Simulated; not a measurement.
ScAl: the effect of target pressure

Crystal: ScAl.

```
CELL_PARAMETERS angstrom
3.37035 0.00000 0.00000
0.00000 3.37035 0.00000
0.00000 0.00000 3.37035
ATOMIC_POSITIONS crystal
Sc 0.50000 0.50000 0.50000
Al 0.00000 0.00000 0.00000
```

The cell comes from a database or a generator and needn't be the stable form of this composition.

Alike in all runs:

| Item | Value |
| --- | --- |
| Program | unnamed code |
| Task | relaxation of cell and atoms |
| Functional | r2SCAN |
| Potentials or basis | built-in PAW |
| Cutoff | 500 eV (not typed: the program's choice for these potentials) |
| k mesh | 8 × 8 × 8 |
| Occupations | fermi-dirac, width 0.05 eV |
| Spin | no spin polarisation |

Each run relaxes the cell or the atoms first.

**Question.** One run gave: relaxed volume 17.30 Å³/atom. Which target pressure did it use?
A. 2 GPa
B. 30 GPa
C. 5 GPa
D. 20 GPa
E. 10 GPa

**Answer.** E.

```csv
target pressure,relaxed volume (Å³/atom)
0 GPa,19.14
2 GPa,18.70
5 GPa,18.12
10 GPa,17.30
20 GPa,16.07
30 GPa,15.14
```

Caveats: the plane-wave basis is chosen anew once the cell has moved, so the energies of steps on either side of that aren't comparable; the PAW data sets come from PBE, with cores solved anew for the run's functional, which leaves a small shift of forces and pressure; the volume moved by over 15 % (some runs).

Timing: 6 timed runs behind this (r2SCAN cell relaxation; inputs of 2 atoms) took 2.9 to 7.9 s of wall time each (median 6.8 s), on 2 threads of Intel Xeon Platinum 8375C (Ice Lake). Launch command: `dft run input.yaml --threads 2 --pin off --max-ram 5632MiB --backend cpu --events-out ev --progress --plain --runs-dir out`. The hosts were shared, so the times are rough. The program was a development build.
